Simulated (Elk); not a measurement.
CdS (Hawleyite) under changes of volume

One of the cells (24.808 Å³/atom); the others are scaled copies at fixed shape and fractional positions:

```
Cd S
1.0
     0.00000    2.91650    2.91650
     2.91650    0.00000    2.91650
     2.91650    2.91650    0.00000
Cd S
1 1
Direct
  0.00000 0.00000 0.00000
  0.75000 0.75000 0.75000
```

| Item | Value |
| --- | --- |
| Program | Elk 11.2.3 (patched build) |
| Functional | PBE |
| Potentials or basis | APW+lo converged |
| rgkmax | 10 |
| k mesh | 8 × 8 × 8 |
| Occupations | fermi-dirac, width 0.05 eV |
| Spin | no spin polarisation |

```csv
volume (Å³/atom),energy over the lowest point (meV/atom),gap on the mesh (eV)
23.319,57.90,1.27
23.815,37.10,1.23
24.312,?,?
24.808,10.29,1.14
25.304,3.29,1.10
25.800,0.00,1.06
26.296,0.03,1.02
```

Question: What does the run at 24.312 Å³/atom give?

Answer: Energy over the lowest point 21.41 meV/atom; gap on the mesh 1.19 eV.

Worked out: A Birch-Murnaghan fit of order 3 (a polynomial in V^(-2/3)) to the other rows has its minimum at 26.04 Å³/atom with B0 = V·E''(V) = 53 GPa and B' = 4.6. It gives 21.39 meV/atom at 24.312 Å³/atom, against the run's 21.41. A straight line through the other rows of the gap, of slope -2.09 eV per unit of ln V (its deformation potential), gives 1.18 eV, against the run's 1.19.

Energies are extrapolated to zero smearing.

Caveats: some core charge leaks from the spheres.

Spin-orbit coupling on Cd is left out.

Time and hardware: 7 timed runs behind this (PBE equation of state; inputs of 2 atoms) took 76 to 90 s of wall time each (median 81 s), on 4 threads of Arm Neoverse V2. Launch command: `OMP_NUM_THREADS=4 elk`. The hosts were shared, so the times are rough.
